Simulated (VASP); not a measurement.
# MgTe (Fm-3m) in VASP: reference runs

Reference runs on MgTe: the cell as given and a disturbed copy.

Program: VASP 6.6.1. These are calculated values, not measurements. Logs are shortened: lines on timing, memory, paths and dates and some standing lists are left out, and cuts for length are marked.

### Step 1. The structure

Symmetry: Fm-3m, No. 225, cubic system. Conventional cell: a = 5.945 Å, b = 5.945 Å, c = 5.945 Å, α = 90.00°, β = 90.00°, γ = 90.00°. Te (site symmetry m-3m) is surrounded by 6 Mg at 2.97 Å. Mg (site symmetry m-3m) is surrounded by 6 Te at 2.97 Å.

The cell comes from a database or a generator and needn't be the stable form of this composition.

### Step 2. Single point, PBE

The input, INCAR:

```
ALGO     = Normal         # electronic algorithm
EDIFF    = 1E-7           # SCF threshold, eV
ENCUT    = 520            # plane-wave cutoff, eV
GGA      = PE             # functional
ISIF     = 2              # what is computed and relaxed
ISMEAR   = -1             # smearing method
LASPH    = True           # aspherical terms in the spheres
LCHARG   = False          # write CHGCAR
LREAL    = False          # projectors in reciprocal space
LWAVE    = False          # write WAVECAR
NBANDS   = 11             # bands
NELM     = 60             # most SCF steps
PREC     = Accurate       # precision mode
SIGMA    = 0.05           # smearing width, eV
```

The input, KPOINTS:

```
k-points
0
Gamma
  8 8 8
```

The input, POSCAR:

```
MgTe
1.0
    0.0000000000      2.9723952200      2.9723952200
    2.9723952200      0.0000000000      2.9723952200
    2.9723952200      2.9723952200      0.0000000000
Te Mg
1 1
Direct
    0.5000000000      0.5000000000      0.5000000000
    0.0000000000      0.0000000000      0.0000000000
```

Potentials or basis: VASP PAW PBE potentials, release 64 (Te, Mg).

Run with:

```console
cat potpaw_PBE.64/Te/POTCAR potpaw_PBE.64/Mg/POTCAR > POTCAR
mpirun -np 1 vasp_std > vasp.out
```

OUTCAR:

```text
EDIFF = 1E-7
   ENCUT = 520
   GGA = PE
   ISIF = 2
   ISMEAR = -1
   LASPH = True
   LREAL = False
   NELM = 60
   PREC = Accurate

 ion  position               nearest neighbor table
   1  0.500  0.500  0.500-   2 2.97   2 2.97   2 2.97   2 2.97   2 2.97   2 2.97
   2  0.000  0.000  0.000-   1 2.97   1 2.97   1 2.97   1 2.97   1 2.97   1 2.97

  LATTYP: Found a face centered cubic cell.
 ALAT       =     5.9447904400

  Lattice vectors:

 A1 = (   0.0000000000,   2.9723952200,   2.9723952200)
 A2 = (   2.9723952200,   0.0000000000,   2.9723952200)
 A3 = (   2.9723952200,   2.9723952200,   0.0000000000)

Analysis of symmetry for initial positions (statically):
=====================================================================
 Subroutine PRICEL returns:
 Original cell was already a primitive cell.

 Routine SETGRP: Setting up the symmetry group for a
 face centered cubic supercell.

 Subroutine GETGRP returns: Found 48 space group operations
 (whereof 48 operations were pure point group operations)
 out of a pool of 48 trial point group operations.

The static configuration has the point symmetry O_h .

Analysis of symmetry for dynamics (positions and initial velocities):
=====================================================================
 Subroutine PRICEL returns:
 Original cell was already a primitive cell.

 Routine SETGRP: Setting up the symmetry group for a
 face centered cubic supercell.

 Subroutine GETGRP returns: Found 48 space group operations
 (whereof 48 operations were pure point group operations)
 out of a pool of 48 trial point group operations.

The dynamic configuration has the point symmetry O_h .

 Subroutine INISYM returns: Found 48 space group operations
 (whereof 48 operations are pure point group operations),
 and found     1 'primitive' translations

----------------------------------------------------------------------------------------

                                     Primitive cell

  volume of cell :      52.5230

  direct lattice vectors                    reciprocal lattice vectors
     0.000000000  2.972395220  2.972395220    -0.168214508  0.168214508  0.168214508
     2.972395220  0.000000000  2.972395220     0.168214508 -0.168214508  0.168214508
     2.972395220  2.972395220  0.000000000     0.168214508  0.168214508 -0.168214508

  length of vectors
     4.203601633  4.203601633  4.203601633     0.291356075  0.291356075  0.291356075

  position of ions in fractional coordinates (direct lattice)
     0.500000000  0.500000000  0.500000000
     0.000000000  0.000000000  0.000000000

  ion indices of the primitive-cell ions
   primitive index   ion index
                 1           1
                 2           2

----------------------------------------------------------------------------------------

 KPOINTS: k-points

Automatic generation of k-mesh.
 Grid dimensions read from file:
 generate k-points for:    8    8    8

 Generating k-lattice:

  Cartesian coordinates                     Fractional coordinates (reciprocal lattice)
    -0.021026814  0.021026814  0.021026814     0.125000000  0.000000000  0.000000000
     0.021026814 -0.021026814  0.021026814     0.000000000  0.125000000  0.000000000
     0.021026814  0.021026814 -0.021026814     0.000000000  0.000000000  0.125000000

  Length of vectors
     0.036419509  0.036419509  0.036419509

  Shift w.r.t. Gamma in fractional coordinates (k-lattice)
     0.000000000  0.000000000  0.000000000

 Subroutine IBZKPT returns following result:
 ===========================================

 Found     29 irreducible k-points:

 Following reciprocal coordinates:
            Coordinates               Weight
  0.000000  0.000000  0.000000      1.000000
  0.125000  0.000000  0.000000      8.000000
  0.250000  0.000000  0.000000      8.000000
  0.375000  0.000000  0.000000      8.000000
  0.500000  0.000000  0.000000      4.000000
  0.125000  0.125000  0.000000      6.000000
[... 21 lines left out ...]
 -0.375000  0.500000  0.125000     12.000000
 -0.250000  0.500000  0.250000      6.000000
   k-points           NKPTS =     29   k-points in BZ     NKDIM =     29   number of bands    NBANDS=     11
   number of dos      NEDOS =    301   number of ions     NIONS =      2
   total plane-waves  NPLWV =  32768
   dimension x,y,z NGX =    32 NGY =   32 NGZ =   32
   dimension x,y,z NGXF=    64 NGYF=   64 NGZF=   64
   ions per type =               1   1
   NGX,Y,Z   is equivalent  to a cutoff of  12.66, 12.66, 12.66 a.u.
   NGXF,Y,Z  is equivalent  to a cutoff of  25.31, 25.31, 25.31 a.u.
 SYSTEM =  unknown system
   PREC   = accura    normal or accurate (medium, high low for compatibility)
   ISTART =      0    job   : 0-new  1-cont  2-samecut
   ICHARG =      2    charge: 1-file 2-atom 10-const
   ISPIN  =      1    spin polarized calculation?
   LNONCOLLINEAR =      F non collinear calculations
   LSORBIT =      F    spin-orbit coupling
   LASPH  =      T    aspherical Exc in radial PAW
   ENCUT  =  520.0 eV  38.22 Ry    6.18 a.u.   7.82  7.82  7.82*2*pi/ulx,y,z
   NELM   =     60;   NELMIN=  2; NELMDL= -5     # of ELM steps
   EDIFF  = 0.1E-06   stopping-criterion for ELM
   LREAL  =      F    real-space projection
   EDIFFG = 0.1E-05   stopping-criterion for IOM
   NSW    =      0    number of steps for IOM
   IBRION =     -1    ionic relax: 0-MD 1-quasi-New 2-CG
   NFREE  =      0    steps in history (QN), initial steepest desc. (CG)
   ISIF   =      2    stress and relaxation
   ISYM   =      2    0-nonsym 1-usesym 2-fastsym
   POTIM  = 0.5000    time-step for ionic-motion
   TEBEG  =    0.0;   TEEND  =   0.0 temperature during run
   PSTRESS=    0.0 pullay stress
   NELECT =       8.0000    total number of electrons
   NUPDOWN=      -1.0000    fix difference up-down
   EMIN   =  10.00;   EMAX   =-10.00  energy-range for DOS
   EFERMI =   0.00;   METHOD = LEGACY
   ISMEAR =    -1;   SIGMA  =   0.05  broadening in eV -4-tet -1-fermi 0-gaus
   EFERMI_NEDOS =   21; number of points for ismear=-14 and -15
   IALGO  =     38    algorithm
   IMIX   =      4    mixing-type and parameters
     AMIX     =   0.40;   BMIX     =  1.00
     AMIX_MAG =   1.60;   BMIX_MAG =  1.00
  volume/ion in A,a.u.               =      26.26       177.22
  Fermi-wavevector in a.u.,A,eV,Ry     =   0.874289  1.652166 10.400035  0.764381
  Thomas-Fermi vector in A             =   1.993799
   LORBIT       =      0    0 simple, 1 ext, 2 COOP (PROOUT), +10 PAW based schemes
   GGA     = PE    functional components
   LHFCALC =     F    Hartree Fock is set to
   AEXX    =    0.0000 exact exchange contribution
   IVDW    =     0    specifies the selected vdW correction
   LEPSILON=     F    determine dielectric tensor
   LRPA    =     F    only Hartree local field effects (RPA)
 non-spin polarized calculation
  energy-cutoff  :      520.00
  volume of cell :       52.52
 maximum number of plane-waves:      1428
   NGX = 15   NGY = 15   NGZ = 15

 number of electron       7.9999999 magnetization

 Free energy of the ion-electron system (eV)
  ---------------------------------------------------
  ext. energy  EPLUGINS =         0.00000000
  ---------------------------------------------------
  free energy    TOTEN  =        -6.27281906 eV

  energy without entropy =       -6.27263995  energy(sigma->0) =       -6.27272950

 E-fermi :   4.8231     XC(G=0):  -9.0875

 val. band max:        4.5680099967   @ k =   0.0000   0.0000   0.0000
 cond. band min:       5.0029361206   @ k =   0.5000   0.5000   0.0000
 fundamental gap:      0.4349261238
 Fermi energy:         4.8230751173

 k-point     1 :       0.0000    0.0000    0.0000
  band No.  band energies     occupation
      1      -6.8552      2.00000
      2       4.5680      1.98790
      3       4.5680      1.98790
      4       4.5680      1.98790
      5       6.7567      0.00000
      6      10.5683      0.00000
      7      10.5683      0.00000
      8      10.5683      0.00000
      9      12.7873      0.00000
     10      12.7873      0.00000
     11      12.9115      0.00000

 k-point     2 :       0.1250    0.0000    0.0000
  band No.  band energies     occupation
      1      -6.7260      2.00000
      2       3.3525      2.00000
      3       4.4774      1.99801
      4       4.4774      1.99801
      5       7.6434      0.00000
      6      10.4005      0.00000
      7      10.7261      0.00000
      8      10.7261      0.00000
      9      11.5262      0.00000
     10      11.5262      0.00000
     11      12.5139      0.00000

 k-point     3 :       0.2500    0.0000    0.0000
  band No.  band energies     occupation
      1      -6.3737      2.00000
      2       1.6119      2.00000
      3       4.2843      1.99996
      4       4.2843      1.99996
      5       8.0095      0.00000
      6       9.9353      0.00000
      7       9.9353      0.00000
      8      11.0527      0.00000
      9      12.0486      0.00000
     10      12.2692      0.00000
     11      12.2692      0.00000

 k-point     4 :       0.3750    0.0000    0.0000
  band No.  band energies     occupation
      1      -5.9375      2.00000
      2       0.2544      2.00000
      3       4.1191      2.00000
      4       4.1191      2.00000
      5       7.8355      0.00000
      6       9.2460      0.00000
      7       9.2460      0.00000
      8      10.8475      0.00000
      9      13.5281      0.00000
     10      13.9089      0.00000
     11      13.9089      0.00000
[... 309 lines left out ...]
 k-point    27 :      -0.2500    0.3750    0.1250
  band No.  band energies     occupation
      1      -5.4660      2.00000
      2       0.7485      2.00000
      3       1.5534      2.00000
      4       2.9641      2.00000
      5       7.6678      0.00000
      6       9.5220      0.00000
      7      11.1289      0.00000
      8      11.9441      0.00000
      9      13.5752      0.00000
     10      14.3763      0.00000
     11      16.2883      0.00000

 k-point    28 :      -0.3750    0.5000    0.1250
  band No.  band energies     occupation
      1      -5.3565      2.00000
      2       0.7005      2.00000
      3       2.1906      2.00000
      4       2.2208      2.00000
      5       6.1962      0.00000
      6       8.6721      0.00000
      7      11.9464      0.00000
      8      13.7832      0.00000
      9      14.8433      0.00000
     10      16.4780      0.00000
     11      16.7505      0.00000

 k-point    29 :      -0.2500    0.5000    0.2500
  band No.  band energies     occupation
      1      -5.3371      2.00000
      2       1.3371      2.00000
      3       1.3371      2.00000
      4       1.8219      2.00000
      5       7.8212      0.00000
      6       9.8430      0.00000
      7      10.9745      0.00000
      8      10.9745      0.00000
      9      15.4905      0.00000
     10      15.4905      0.00000
     11      17.2601      0.00000

------------------------ aborting loop because EDIFF is reached ----------------------------------------

  FORCE on cell =-STRESS in cart. coord.  units (eV):
  Direction    XX          YY          ZZ          XY          YZ          ZX
  --------------------------------------------------------------------------------------
  -------------------------------------------------------------------------------------
  Total        0.2207930      0.2207930      0.2207930     -0.0000000      0.0000000      0.0000000
  in kB        6.7351329      6.7351329      6.7351329     -0.0000000      0.0000000      0.0000000
  external PRESSURE =       6.7351329 kB  Pullay stress =       0.0000000 kB

 VOLUME and BASIS-vectors are now :
 -----------------------------------------------------------------------------
  energy-cutoff  :      520.00
  volume of cell :       52.52
      direct lattice vectors                 reciprocal lattice vectors
     0.000000000  2.972395220  2.972395220    -0.168214508  0.168214508  0.168214508
     2.972395220  0.000000000  2.972395220     0.168214508 -0.168214508  0.168214508
     2.972395220  2.972395220  0.000000000     0.168214508  0.168214508 -0.168214508

 POSITION                                       TOTAL-FORCE (eV/Angst)
 -----------------------------------------------------------------------------------
      2.97240      2.97240      2.97240        -0.000000     -0.000000      0.000000
      0.00000      0.00000      0.00000         0.000000      0.000000     -0.000000
 -----------------------------------------------------------------------------------
    total drift:                               -0.000000     -0.000000      0.000000

  FREE ENERGIE OF THE ION-ELECTRON SYSTEM (eV)
  ---------------------------------------------------
  free  energy   TOTEN  =        -6.2728190574 eV

  energy  without entropy=       -6.2726399515  energy(sigma->0) =       -6.27272950
```

Run time: 12 s. Hardware: 1 thread of AMD EPYC 9R45 (Zen 5), shared host; peak memory 0.15 GiB.

What came out:

- Free energy: -6.2728 eV
- Pressure: 0.7 GPa
- Band gap on the k mesh: 0.43 eV, indirect (least direct gap 2.19 eV)

Caveat: spin-orbit coupling is left out, which moves the levels of the heavy elements.

### Step 3. Single point, PBE (atoms moved at random, drawn with an rms of 0.05 Å)

The input, INCAR:

```
SYSTEM = MgTe
ALGO = Normal
EDIFF = 1E-7
ENCUT = 520
GGA = PE
ISIF = 2
ISMEAR = -1
LASPH = .True.
LCHARG = .False.
LREAL = .False.
LWAVE = .False.
NBANDS = 11
NELM = 80
PREC = Accurate
SIGMA = 0.05
```

The input, KPOINTS:

```
k-points
0
Gamma
  8 8 8
  0 0 0
```

The input, POSCAR:

```
MgTe
1.0
    0.0000000000      2.9723952200      2.9723952200
    2.9723952200      0.0000000000      2.9723952200
    2.9723952200      2.9723952200      0.0000000000
Te Mg
1 1
Direct
    0.5017750000      0.5035410000      0.5014250000
   -0.0022380000     -0.0058000000      0.0166140000
```

Potentials or basis: VASP PAW PBE potentials, release 64 (Te, Mg).

Run with:

```console
cat potpaw_PBE.64/Te/POTCAR potpaw_PBE.64/Mg/POTCAR > POTCAR
mpirun -np 1 vasp_std > vasp.out
```

It took 60 s on 1 thread of AMD EPYC 9R45 (Zen 5), shared host; peak memory 0.27 GiB.

Results (log left out):

```yaml
Free_energy: -6.2704 eV
Pressure: 0.7 GPa
Largest_force: 0.090 eV/Å
Band_gap_on_the_k_mesh: 0.44 eV, indirect (least direct gap 2.19 eV)
```

Forces on the atoms (eV/Å):
```
Te   0.029  0.055 -0.066
Mg  -0.029 -0.055  0.066
```

Levels at points of the mesh, in eV from the valence-band top:
| k point | band 2 | band 3 | band 4 | band 5 | band 6 | band 7 |
| --- | --- | --- | --- | --- | --- | --- |
| (0.00, 0.00, 0.00) | 0.00 | 0.00 | 0.00 | 2.19 | 5.99 | 6.00 |
| (0.50, 0.00, 0.00) | -4.85 | -0.51 | -0.51 | 3.18 | 4.44 | 4.44 |
| (0.00, 0.50, 0.00) | -4.85 | -0.52 | -0.51 | 3.18 | 4.44 | 4.44 |
| (0.00, 0.00, 0.50) | -4.85 | -0.52 | -0.51 | 3.18 | 4.44 | 4.44 |
| (0.50, 0.50, 0.50) | -4.85 | -0.51 | -0.51 | 3.18 | 4.44 | 4.44 |
| (0.50, 0.50, 0.00) | -4.09 | -1.82 | -1.82 | 0.44 | 3.09 | 10.05 |
| (0.00, 0.50, 0.50) | -4.09 | -1.82 | -1.82 | 0.44 | 3.09 | 10.05 |
| (0.50, 0.00, 0.50) | -4.09 | -1.82 | -1.82 | 0.44 | 3.09 | 10.05 |

Caveat: spin-orbit coupling is left out, which moves the levels of the heavy elements.
